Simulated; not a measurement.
# ScCuO2: from the start to rest

Wanted: the geometry at rest of ScCuO2 (a crystal from a database, its volume scaled a little), relaxing cell and atoms at 20 GPa, and its electronic structure there.

The COD cell was measured well above room temperature, so it is larger than a cold one.

Method: DFT, r2SCAN, with U_eff = 5.12 eV on Cu d, no spin polarisation, plane waves, PAW.

**1. The cell**

The structure is hexagonal, space group P6_3/mmc (No. 194). The conventional cell has a = 3.216 Å, b = 3.216 Å, c = 11.373 Å, α = 90.00°, β = 90.00°, γ = 120.00°. Cu (site symmetry -6m2) is surrounded by 2 O at 1.82 Å. Sc (site symmetry -3m) is surrounded by 6 O at 2.12 Å. Around O (site symmetry 3m) lie 1 Cu at 1.82 Å and 3 Sc at 2.12 Å.

Coordinates:

```xyz
8
Lattice="3.2161 0.0000 0.0000 -1.6081 2.7853 0.0000 0.0000 0.0000 11.3728" Properties=species:S:1:pos:R:3 pbc="T T T"
Cu   -0.0002    1.8569    2.8432
Cu    1.6079    0.9283    8.5296
Sc    0.0000    0.0000    0.0000
Sc    0.0000    0.0000    5.6864
O    -0.0002    1.8569    1.0200
O     1.6079    0.9283    6.7064
O    -0.0002    1.8569    4.6664
O     1.6081    0.9286   10.3528
```

It starts from an earlier solution of the starting cell (checkpoint.read).

**2. The relaxation**

Input file input.yaml:

```yaml
crystal:
  lattice:
    - [3.21613226, 0.0, 0.0]
    - [-1.60806613, 2.78525524, 0.0]
    - [0.0, 0.0, 11.3728017]
  atoms:
    - { symbol: Cu, position: [0.3333, 0.6667, 0.25] }
    - { symbol: Cu, position: [0.6666, 0.3333, 0.75] }
    - { symbol: Sc, position: [0.0, 0.0, 0.0] }
    - { symbol: Sc, position: [0.0, 0.0, 0.5] }
    - { symbol: O, position: [0.3333, 0.6667, 0.08969] }
    - { symbol: O, position: [0.6666, 0.3333, 0.58969] }
    - { symbol: O, position: [0.3333, 0.6667, 0.41031] }
    - { symbol: O, position: [0.6667, 0.3334, 0.91031] }
  symmetry: { tolerance: 0.0003 }
kpoints:
  mp_grid: { grid: [9, 9, 3], shift: [0, 0, 0] }
magnetization:
  spin_polarized: false
scf:
  occupations: { method: gaussian, width: 0.2837 }
  lower_state_search: "off"
hamiltonian:
  pseudopotentials: { kind: paw }
  xc: r2scan
  hubbard:
    projectors: all-electron-ortho-atomic
    sites: [{ species: Cu, l: d, u_eff: 5.12 }]
basis:
  ecutwfc: 500
  fft_grid_basis: typed
relax:
  max_steps: 60
  cell: { p_target: 20.0 }
  f_tol: 0.03
output:
  forces: true
  stress: true
  eigenvalues: true
  bader: true
  populations: true
  elf: true
  write_potential: true
  volumetric_format: npy
  dos:
    e_range: [-12, 8]
    de: 0.05
    projected: { site_lists: { Cu: [Cu], O: [O], Sc: [Sc] } }
  write_density: true
checkpoint:
  read: saved_state
```

Started as:

```
$ dft run input.yaml --threads 2 --pin off --max-ram 3584MiB --backend cpu --events-out ev --progress --plain --runs-dir out
```

Output, cut to the lines that bear on the results:

```text
Warning: the atoms were moved onto the symmetric positions of the space group found under crystal.symmetry.tolerance 3.0e-4 (fractional; no operation is sought that the atoms, as they stand in a round, miss by more than twice it, and no atom is moved by as much as it), and the run uses [...]
Warning: RAYON_NUM_THREADS=2 ignored (pool sized by the plan → 2); use --threads N
Cu: projections on atomic orbitals take those of the free atom [Ne] 3s2 3p6 3d10 4s1, of charge +0.00 (hamiltonian.pseudopotentials.projection_atoms); the dataset's partial waves leave at most 2.0e-6 of an orbital's norm unspanned inside its sphere
Sc: projections on atomic orbitals take those of the free atom [Ne] 3s2 3p6 3d1 4s2, of charge +0.00 (hamiltonian.pseudopotentials.projection_atoms); the dataset's partial waves leave at most 3.7e-7 of an orbital's norm unspanned inside its sphere
O: projections on atomic orbitals take those of the free atom [He] 2s2 2p4, of charge +0.00 (hamiltonian.pseudopotentials.projection_atoms); the dataset's partial waves leave at most 1.9e-8 of an orbital's norm unspanned inside its sphere
[...]
Pseudopotentials: kind: paw
Pseudopotential: Cu, paw, valence charge 19, recommended cutoff 500 eV (meta_gga), Cu.paw
Pseudopotential: Sc, paw, valence charge 11, recommended cutoff 500 eV (meta_gga), Sc.paw
Pseudopotential: O, paw, valence charge 6, recommended cutoff 500 eV (meta_gga), O.paw
Functional definition: r2SCAN
[...]
Crystal: 8 atoms, lattice volume = 101.875 Å³
Basis set: ecut = 500 eV, 2555 PW (Γ), exchange–correlation on 96×96×360 points (64 copies of the dense FFT grid, shifted against one another)
Bands: 51, of which v1, the nominal top of the filled ones, is band 42 counted from 1 (41 counted from 0)
Symmetry: 24 space group operations
Space group: P63/mmc (ITA 194), of the structure as read, at distance tolerance 1.4e-3 Å
k-points: 24 of 243
[...]
SCF iter   1: F=-19827.001697 eV  HF=-19826.905610 eV  |F-HF|=9.61e-2  |Δ(HF+E_count)|=         —  Δρ=6.71e-3  dr2=2.74e-3  dr2_τ=6.20e-3  ethr=3.47e-6  ⟨swp⟩=2.3  Hψ=6279  notcnv=0
[...]
relax step   1: F+E_penalty+E_count = -19827.00493558 eV  Δ(F+E_penalty+E_count) = +0.000e0 eV  max|allowed force component| = 4.443e-1 eV/Å  Δτ_max = 0.0000 Å  P = +0.999 GPa  Ω = 101.875 Å³  (7 SCF iters, dr2 threshold 1.00e-7 eV, accepted)
[...]
relax step   2: F+E_penalty+E_count = -19826.47381658 eV  Δ(F+E_penalty+E_count) = +5.311e-1 eV  max|allowed force component| = 1.361e-1 eV/Å  Δτ_max = 0.0131 Å  P = +18.471 GPa  Ω = 91.831 Å³  energy of the carried Pulay correction = +7.469e-3 eV  (8 SCF iters, dr2 threshold 8.00e-7 eV, accepted)
[...]
SCF iter   6: F=-19826.406705 eV  HF=-19826.406705 eV  |F-HF|=1.24e-8  |Δ(HF+E_count)|=   5.59e-8  Δρ=6.12e-6  dr2=4.67e-8  dr2_τ=2.96e-9  ethr=9.52e-10  ⟨swp⟩=9.9  Hψ=8440  notcnv=0
```

**3. More of the same log**

The log, continued:

```text
SCF 3 converged in 6 iterations: F = -19826.406705 eV  dr2 = 4.67e-8
relax step   3: F+E_penalty+E_count = -19826.40670527 eV  Δ(F+E_penalty+E_count) = +6.711e-2 eV  max|allowed force component| = 1.006e-1 eV/Å  Δτ_max = 0.0018 Å  P = +19.854 GPa  Ω = 91.260 Å³  energy of the carried Pulay correction = +7.917e-3 eV  (6 SCF iters, dr2 threshold 8.00e-7 eV, accepted)
Crystal: 8 atoms, lattice volume = 91.227 Å³
iter 1 solved again at ethr=1.20e-7 eV; its pass at ethr=3.10e-3 eV (dr2=1.01e-4 eV) is discarded
SCF iter   1: F=-19826.403493 eV  HF=-19826.403309 eV  |F-HF|=1.84e-4  |Δ(HF+E_count)|=         —  Δρ=4.24e-4  dr2=9.88e-5  dr2_τ=7.79e-4  ethr=1.20e-7  ⟨swp⟩=2.8  Hψ=5308  notcnv=0
preconditioner: auto → Resta (q_TF=auto, 2.691 Å⁻¹)  ε∞=5.2  [insulator: Δε(μ)=3.421 eV  Ē_g=15.106 eV  σ=0.284 eV  W_gap=1.00  n_scr=38 (ndim 8)  ℏωp=31.1 eV  f_vac=0.008  D(μ)=0.00/eV (n_scr^D=0)  ε∞_Penn≈5.2]
SCF iter   2: F=-19826.403549 eV  HF=-19826.403550 eV  |F-HF|=1.36e-6  |Δ(HF+E_count)|=   2.41e-4  Δρ=1.45e-4  dr2=7.93e-6  dr2_τ=1.98e-6  ethr=1.18e-7  ⟨swp⟩=2.0  Hψ=2232  notcnv=0
SCF iter   3: F=-19826.403547 eV  HF=-19826.403552 eV  |F-HF|=5.07e-6  |Δ(HF+E_count)|=   1.34e-6  Δρ=1.14e-4  dr2=6.54e-6  dr2_τ=1.80e-7  ethr=9.52e-10  ⟨swp⟩=11.2  Hψ=10350  notcnv=0
SCF iter   4: F=-19826.403548 eV  HF=-19826.403551 eV  |F-HF|=3.64e-6  |Δ(HF+E_count)|=   2.46e-7  Δρ=7.67e-5  dr2=2.88e-6  dr2_τ=8.22e-8  ethr=7.79e-9  ⟨swp⟩=2.0  Hψ=2232  notcnv=0
SCF iter   5: F=-19826.403551 eV  HF=-19826.403551 eV  |F-HF|=1.61e-7  |Δ(HF+E_count)|=   6.43e-7  Δρ=2.36e-5  dr2=2.99e-7  dr2_τ=4.19e-9  ethr=9.52e-10  ⟨swp⟩=6.5  Hψ=7960  notcnv=0
SCF 4 converged in 5 iterations: F = -19826.403551 eV  dr2 = 2.99e-7
relax step   4: F+E_penalty+E_count = -19826.40355055 eV  Δ(F+E_penalty+E_count) = +3.155e-3 eV  max|allowed force component| = 5.164e-3 eV/Å  Δτ_max = 0.0016 Å  P = +20.019 GPa  Ω = 91.227 Å³  energy of the carried Pulay correction = +7.943e-3 eV  (5 SCF iters, dr2 threshold 8.00e-7 eV, accepted)
Crystal: 8 atoms, lattice volume = 91.241 Å³
iter 1 solved again at ethr=2.21e-9 eV; its pass at ethr=3.10e-3 eV (dr2=1.86e-6 eV) is discarded
SCF iter   1: F=-19826.405271 eV  HF=-19826.405268 eV  |F-HF|=3.34e-6  |Δ(HF+E_count)|=         —  Δρ=4.34e-5  dr2=1.77e-6  dr2_τ=5.74e-6  ethr=2.21e-9  ⟨swp⟩=3.0  Hψ=5317  notcnv=0
preconditioner: auto → Resta (q_TF=auto, 2.691 Å⁻¹)  ε∞=5.2  [insulator: Δε(μ)=3.422 eV  Ē_g=15.105 eV  σ=0.284 eV  W_gap=1.00  n_scr=38 (ndim 8)  ℏωp=31.1 eV  f_vac=0.008  D(μ)=0.00/eV (n_scr^D=0)  ε∞_Penn≈5.2]
SCF iter   2: F=-19826.405272 eV  HF=-19826.405273 eV  |F-HF|=7.76e-7  |Δ(HF+E_count)|=   4.99e-6  Δρ=3.70e-5  dr2=7.83e-7  dr2_τ=1.72e-8  ethr=2.11e-9  ⟨swp⟩=2.0  Hψ=2232  notcnv=0
SCF iter   3: F=-19826.405273 eV  HF=-19826.405273 eV  |F-HF|=1.19e-7  |Δ(HF+E_count)|=   1.73e-7  Δρ=1.37e-5  dr2=2.24e-7  dr2_τ=7.93e-9  ethr=9.32e-10  ⟨swp⟩=2.0  Hψ=2179  notcnv=0
SCF iter   4: F=-19826.405273 eV  HF=-19826.405273 eV  |F-HF|=1.35e-8  |Δ(HF+E_count)|=   5.29e-9  Δρ=5.65e-6  dr2=3.40e-8  dr2_τ=3.14e-9  ethr=2.67e-10  ⟨swp⟩=2.0  Hψ=1737  notcnv=0
SCF iter   5: F=-19826.405273 eV  HF=-19826.405273 eV  |F-HF|=1.37e-9  |Δ(HF+E_count)|=  7.60e-10  Δρ=2.45e-6  dr2=4.66e-9  dr2_τ=2.23e-10  ethr=8.33e-12  ⟨swp⟩=5.4  Hψ=6989  notcnv=0
SCF 5 converged in 5 iterations: F = -19826.405273 eV  dr2 = 4.66e-9
relax step   5: F+E_penalty+E_count = -19826.40527267 eV  Δ(F+E_penalty+E_count) = -1.722e-3 eV  max|allowed force component| = 3.947e-4 eV/Å  Δτ_max = 0.0000 Å  P = +20.000 GPa  Ω = 91.241 Å³  energy of the carried Pulay correction = +7.932e-3 eV  (5 SCF iters, dr2 threshold 7.00e-9 eV, accepted)
Initial wavefunctions: pseudopotential atomic-orbital guess (no wavefunctions were taken with the density)
iter 1 solved again at ethr=7.24e-8 eV; its pass at ethr=3.10e-3 eV (dr2=6.08e-5 eV) is discarded
SCF iter   1: F=-19826.397462 eV  HF=-19826.397427 eV  |F-HF|=3.45e-5  |Δ(HF+E_count)|=         —  Δρ=3.98e-4  dr2=1.61e-5  dr2_τ=7.69e-5  ethr=7.24e-8  ⟨swp⟩=3.2  Hψ=7501  notcnv=0
preconditioner: auto → Resta (q_TF=auto, 2.691 Å⁻¹)  ε∞=5.2  [insulator: Δε(μ)=3.422 eV  Ē_g=15.105 eV  σ=0.284 eV  W_gap=1.00  n_scr=38 (ndim 8)  ℏωp=31.1 eV  f_vac=0.009  D(μ)=0.00/eV (n_scr^D=0)  ε∞_Penn≈5.2]
SCF iter   2: F=-19826.397454 eV  HF=-19826.397450 eV  |F-HF|=4.01e-6  |Δ(HF+E_count)|=   2.25e-5  Δρ=2.48e-4  dr2=1.36e-5  dr2_τ=5.62e-6  ethr=1.91e-8  ⟨swp⟩=2.0  Hψ=1834  notcnv=0
SCF iter   3: F=-19826.397454 eV  HF=-19826.397464 eV  |F-HF|=9.74e-6  |Δ(HF+E_count)|=   1.38e-5  Δρ=1.17e-4  dr2=5.25e-6  dr2_τ=5.97e-7  ethr=1.62e-8  ⟨swp⟩=2.0  Hψ=2328  notcnv=0
SCF iter   4: F=-19826.397458 eV  HF=-19826.397458 eV  |F-HF|=1.62e-8  |Δ(HF+E_count)|=   5.99e-6  Δρ=1.20e-5  dr2=8.77e-8  dr2_τ=1.98e-8  ethr=6.25e-9  ⟨swp⟩=2.0  Hψ=2232  notcnv=0
SCF iter   5: F=-19826.397458 eV  HF=-19826.397458 eV  |F-HF|=1.87e-8  |Δ(HF+E_count)|=   5.17e-8  Δρ=9.14e-6  dr2=2.86e-8  dr2_τ=4.70e-9  ethr=1.04e-10  ⟨swp⟩=2.0  Hψ=1833  notcnv=0
SCF iter   6: F=-19826.397458 eV  HF=-19826.397458 eV  |F-HF|=3.48e-9  |Δ(HF+E_count)|=   3.45e-8  Δρ=4.14e-6  dr2=6.89e-9  dr2_τ=9.87e-10  ethr=3.41e-11  ⟨swp⟩=2.0  Hψ=2232  notcnv=0
SCF iter   7: F=-19826.397458 eV  HF=-19826.397458 eV  |F-HF|=1.09e-11  |Δ(HF+E_count)|=  5.17e-10  Δρ=5.04e-7  dr2=1.45e-10  dr2_τ=2.42e-11  ethr=8.20e-12  ⟨swp⟩=2.0  Hψ=1662  notcnv=0
SCF iter   8: F=-19826.397458 eV  HF=-19826.397458 eV  |F-HF|=3.64e-12  |Δ(HF+E_count)|=  4.73e-11  Δρ=7.23e-8  dr2=3.15e-12  dr2_τ=3.77e-13  ethr=1.00e-12  ⟨swp⟩=6.0  Hψ=5302  notcnv=0
SCF 6 converged in 8 iterations: F = -19826.397458 eV  dr2 = 3.15e-12
relax step   6: F+E_penalty+E_count = -19826.39745774 eV  Δ(F+E_penalty+E_count) = +7.815e-3 eV  max|allowed force component| = 1.377e-4 eV/Å  Δτ_max = 0.0000 Å  P = +20.009 GPa  Ω = 91.241 Å³  stress off target by 2.82e-2 GPa  SCF on the basis re-selected at this cell (its energy is not comparable with the rows above)  (8 SCF iters)
basis re-selected at this cell: Δ(F+E_penalty+E_count) = +7.815e-3 eV, ΔP = +0.009 GPa vs the last step (what re-selecting the basis moved, of the pressure what is left beyond the Pulay correction that the steps carried, after the strain that the cell walked since its last selection, with what the two solves' SCF thresholds leave and, on support functions, any second-order correction that the steps lacked; it is no measure of the basis error at this ecutwfc). This SCF's stress stands 2.82e-2 GPa from its target on what of the cell is left free (relax.cell.stress_tol is 5.00e-2 GPa) and its largest allowed force component is 1.38e-4 eV/Å (relax.f_tol is 3.00e-2 eV/Å): within both
SCF converged after 8 iterations
Free energy (F): -19826.397458 eV
Harris-Foulkes:  -19826.397458 eV  (|F-HF|=3.64e-12)
Internal energy: -19826.397458 eV  (E = F + TS)
E sigma→0 (E₀):  -19826.397458 eV
Fermi energy:    11.844378 eV
--- Per-component energies (eV) ---
  E_band       = -1250.618102
  E_kinetic    = 1851.292443
  E_local      = -12686.232800  (includes V_loc(G=0)·N_el)
  E_nonlocal   = 1158.867852
  E_hartree    = 5387.290210
  E_xc         = -667.572130
  E_vxc        = -962.824638  (∫ρ·V_xc dr)
  E_hubbard    = 1.197139  (on-site DFT+U / exact-exchange correction)
  E_vhub       = -47.469791  (the Hubbard potential's part of the band-sum identity)
  E_paw        = -5940.993943  (= ΣΔE_a)
  E_vpaw       = -1402.099064  (= ΣTr[D̂ρ^β])
  E_aug_tail   = 0.004727  (compensation charges beyond the density's cutoff)
  E_vtau       = 63.262845  (kinetic-family band-sum trace: ∫τ·v_τ [+ j·A + Jᵃ·Aᵃ] dr)
  E_ewald      = -8929.043992
  E_core_change = -1.206963  (= ΣΔE_core)
  E_smearing   = -0.000000  (= −TS)
  E_closure    = -0.000000  (closes the sum)
  Σ components = -19826.397458   (vs F -19826.397458, Δ=0.00e0)
--- Forces (eV/Å), atoms counted from 1 ---
  atom   1  Cu     0.00000000    -0.00000000    -0.00000000
  atom   2  Cu     0.00000000     0.00000000     0.00000000
  atom   3  Sc    -0.00000000    -0.00000000     0.00000000
  atom   4  Sc     0.00000000     0.00000000     0.00000000
  atom   5  O      0.00000000    -0.00000000    -0.00013770
  atom   6  O     -0.00000000     0.00000000    -0.00013770
  atom   7  O     -0.00000000    -0.00000000     0.00013770
  atom   8  O     -0.00000000     0.00000000     0.00013770
  max |Σ_I F_I| component: 9.25e-18 eV/Å
--- Stress (GPa, compression-positive) ---
       19.998944       0.000000      -0.000000
        0.000000      19.998944       0.000000
       -0.000000       0.000000      20.028243
  P = ⅓ Tr σ = 20.0087 GPa (200.087 kbar)
--- Band table (eV; the first three rows and the last of 24) ---
  k-point 0: bands = ["-103.5489", "-103.5488", "-59.4853", "-59.4853", "-59.3770", "-59.3770", "-59.3770", "-59.3770", "-39.4486", "-39.4474", "-17.4478", "-17.4396", "-16.8314", "-16.8314", "-16.8314", "-16.8314", "-9.4125", "-9.1782", "-8.0902", "-7.7939", "3.4413", "4.8378", "5.3388", "5.6303", "5.6303", "6.1933", "6.1933", "6.6791", "6.6791", "6.8680", "6.9190", "7.2546", "7.3346", "7.3346", "7.3361", "7.3361", "8.2268", "8.2268", "8.4883", "8.4883", "9.6077", "9.6077", "13.6893", "14.9742", "14.9742", "14.9903", "14.9903", "15.3179", "15.6775", "16.0587", "17.9149"]
  k-point 1: bands = ["-103.5489", "-103.5488", "-59.4853", "-59.4853", "-59.3770", "-59.3770", "-59.3770", "-59.3770", "-39.4483", "-39.4477", "-17.4458", "-17.4416", "-16.8314", "-16.8314", "-16.8314", "-16.8314", "-9.3621", "-9.2467", "-8.0065", "-7.8601", "3.6452", "4.2090", "5.7150", "5.7150", "5.9548", "5.9548", "6.0777", "6.8381", "6.9098", "6.9449", "7.0502", "7.0502", "7.3351", "7.3351", "7.3357", "7.3357", "7.6701", "7.6701", "8.9933", "8.9933", "9.4406", "9.4406", "14.0471", "14.8264", "14.9786", "14.9786", "14.9867", "14.9867", "15.7804", "15.9632", "18.3045"]
  k-point 2: bands = ["-103.5487", "-103.5487", "-59.4852", "-59.4852", "-59.3780", "-59.3780", "-59.3773", "-59.3773", "-39.4346", "-39.4336", "-17.4083", "-17.4012", "-16.9735", "-16.9725", "-16.8522", "-16.8521", "-9.2415", "-9.0041", "-8.1656", "-7.8771", "3.5944", "4.9507", "5.0007", "5.3809", "5.6762", "6.2757", "6.4362", "6.4419", "6.6266", "6.9070", "7.2228", "7.2860", "7.3615", "7.3919", "7.4025", "7.4220", "8.2056", "8.2650", "8.3575", "8.3944", "9.3576", "9.5091", "13.8635", "14.6129", "14.9172", "15.1827", "15.2071", "15.3620", "15.7331", "16.0654", "17.8961"]
  k-point 23: bands = ["-103.5478", "-103.5478", "-59.4843", "-59.4843", "-59.3834", "-59.3834", "-59.3834", "-59.3834", "-39.3119", "-39.3117", "-17.5555", "-17.5555", "-17.5522", "-17.5522", "-17.0417", "-17.0413", "-8.3466", "-8.3466", "-8.0906", "-8.0906", "4.7541", "4.7541", "5.1631", "5.1631", "5.3718", "5.6116", "5.7554", "5.7554", "6.4295", "6.6670", "6.6670", "6.7833", "7.4907", "7.4907", "7.5672", "7.7451", "8.4166", "8.4166", "8.8904", "9.2325", "10.1198", "10.1198", "14.7230", "14.9914", "15.7711", "15.7711", "15.8412", "15.8412", "16.6493", "16.6493", "17.0827"]
Occupation matrices written to <dir>
--- Relaxed structure (5 steps of the walk, 5 accepted, 1 SCFs on fresh bases) ---
  F+E_penalty+E_count = -19826.39745774 eV   max|allowed force component| = 1.377e-4 eV/Å   (the final SCF, on the basis selected at the relaxed cell)
  cell:  # Å, volume = 91.2410 Å³
    - [3.052863421820897, -3.4537264762241237e-37, 0.0]
    - [-1.5264317109104486, 2.6438572775811857, 0.0]
    - [0.0, 0.0, 11.304323772275014]
  atoms:
    - { symbol: Cu, position: [0.33333333333333337, 0.6666666666666666, 0.25] }
    - { symbol: Cu, position: [0.6666666666666667, 0.33333333333333337, 0.75] }
    - { symbol: Sc, position: [2.6020852139652103e-17, 5.204170427930421e-18, -6.196638530289136e-20] }
    - { symbol: Sc, position: [2.6020852139652103e-17, 5.204170427930421e-18, 0.5] }
    - { symbol: O, position: [0.33333333333333337, 0.6666666666666666, 0.09113057474285681] }
    - { symbol: O, position: [0.6666666666666667, 0.33333333333333337, 0.5911305747428568] }
    - { symbol: O, position: [0.33333333333333337, 0.6666666666666666, 0.4088694252571431] }
    - { symbol: O, position: [0.6666666666666667, 0.33333333333333337, 0.9088694252571431] }
--- Löwdin populations: 8 sites ---
  site symbol       q [e]
     0     Cu     18.4068
     1     Cu     18.4068
     2     Sc      9.8744
     3     Sc      9.8744
     4      O      6.7992
     5      O      6.7992
     6      O      6.7992
     7      O      6.7992
  spilling = 0.002863 (of n_electrons = 84.000000)
--- Bader charges: 8 sites ---
  site symbol  charge [e]  shift [e]
     0     Cu      0.5717     0.0058
     1     Cu      0.5717     0.0058
     2     Sc      2.0564     0.0019
     3     Sc      2.0564     0.0019
     4      O     -1.3140     0.0039
     5      O     -1.3140     0.0039
     6      O     -1.3141     0.0039
     7      O     -1.3140     0.0039
  estimated error of the sums over rays = 4.4e-4 e
```

Wall time 98 s (2 threads of AMD EPYC 7R43 (Zen 3), shared host); peak memory 0.93 GiB.

Relaxation path:

```csv
step,energy from step 1 (eV/cell),largest force component (eV/Å),pressure (GPa),volume (Å³)
1,0.0000,0.4443,1.00,101.87
2,0.5311,0.1361,18.47,91.83
3,0.5982,0.1006,19.85,91.26
4,0.6014,0.0052,20.02,91.23
5,0.5997,0.0004,20.00,91.24
6,0.6075,0.0001,20.01,91.24
```

Step 1 is the start. Step 6 repeats the geometry before on a plane-wave basis chosen anew for that cell, so the energy can jump there without any move; the table keeps such jumps.

| input's cell | before | after | change |
| --- | --- | --- | --- |
| a (Å) | 3.216 | 3.053 | -5.1 % |
| b (Å) | 3.216 | 3.053 | -5.1 % |
| c (Å) | 11.373 | 11.304 | -0.6 % |
| volume (Å³/atom) | 12.73 | 11.41 | -10.4 % |

The largest move, 0.02 Å, apart from the change of the cell, is shared by several atoms, O8 among them.

With a target pressure of 20 GPa the walk minimises the enthalpy, not the energy.

**4. Total and projected density of states**

States per cell by energy window, from dos.tsv and pdos.tsv (tetrahedra; eV from the Fermi level):

```csv
from,to,total,Cu d,O p,Sc d
-6.0,-5.5,4.23,1.36,2.39,0.36
-5.5,-5.0,4.16,1.54,2.18,0.25
-5.0,-4.5,6.01,3.18,2.39,0.21
-4.5,-4.0,5.55,3.88,1.45,0.12
-4.0,-3.5,1.65,1.07,0.46,0.04
-3.5,-3.0,4.55,2.55,1.54,0.29
-3.0,-2.5,4.16,1.85,1.99,0.12
-2.5,-2.0,1.29,0.67,0.41,0.04
-2.0,-1.5,1.29,0.79,0.29,0.03
-1.5,-1.0,0.00,0.00,0.00,0.00
-1.0,-0.5,0.00,0.00,0.00,0.00
-0.5,0.0,0.00,0.00,0.00,0.00
0.0,0.5,0.00,0.00,0.00,0.00
0.5,1.0,0.00,0.00,0.00,0.00
1.0,1.5,0.00,0.00,0.00,0.00
1.5,2.0,0.40,0.01,0.03,0.20
2.0,2.5,2.06,0.14,0.19,0.86
2.5,3.0,1.59,0.07,0.17,0.82
```

On the mesh the valence top lies at -1.72 eV and the conduction bottom at 1.70 eV on this scale.

**5. Charges**

By element, from the tables in the log (a charge is positive for electrons lost): Löwdin charges also hold the electrons that the projection spills.

```csv
element,atoms,Bader charge (e),Bader volume (Å³),Löwdin charge (e)
Cu,2,+0.57,14.5,+0.59
Sc,2,+2.06,7.7,+1.13
O,4,-1.31,11.7,-0.80
```

The Löwdin projection spills 0.3 % of the electrons and depends on the orbitals chosen; where it disagrees with Bader's partition, neither is an observable.

Occupation eigenvalues of the Hubbard shells:

```csv
atom,shell,spin,eigenvalues
Cu1,d,each,0.88 1.00 1.00 1.00 1.00
Cu2,d,each,0.88 1.00 1.00 1.00 1.00
```

**6. Fields in real space**

Maps in the plane spanned by a and b at height 0.250 along c (axes of the input's cell), one cell: a runs left to right (9 points from zero), b bottom to top (9 points), 120° apart. Near the nuclei they are pseudo-fields.

Valence density. Ten steps from '0' (0.07 e/Å³) to '9' (70.60 e/Å³), finer at the low end (step k begins (100^(k/10) - 1)/99 of the way up):
```
001343100
014774100
037973000
147741000
134310000
011000000
000000000
000000000
000011000
```

ELF. Values, 9 rows by 9 columns:
```
0.11 0.17 0.20 0.24 0.28 0.24 0.20 0.17 0.11
0.16 0.20 0.28 0.63 0.63 0.28 0.20 0.16 0.10
0.18 0.24 0.63 0.93 0.63 0.24 0.18 0.12 0.12
0.20 0.28 0.63 0.63 0.28 0.20 0.15 0.09 0.15
0.20 0.24 0.28 0.24 0.20 0.16 0.10 0.10 0.16
0.18 0.20 0.20 0.18 0.15 0.10 0.08 0.10 0.15
0.16 0.17 0.16 0.12 0.09 0.10 0.10 0.09 0.12
0.11 0.11 0.10 0.12 0.15 0.16 0.15 0.12 0.10
0.10 0.11 0.16 0.18 0.20 0.20 0.18 0.16 0.11
```

Atoms within 0.2 Å of the plane, in fractions of a and b: Cu at (0.33, 0.67).

Scans along the contacts give these minima of the density:

```csv
contact,length (Å),minimum at (fraction),density (e/Å³),ELF
Cu1–O5,1.796,deep in a PAW sphere,–,–
```

```
fraction  Cu1–O5
     0.2    20.9
     0.3    5.96
     0.4    1.71
     0.5    0.92
     0.6    1.32
     0.7    2.66
     0.8    4.88
```

(Smooth valence density in e/Å³ at fractions of each contact.)

(Part 1 of 2 ends here.)
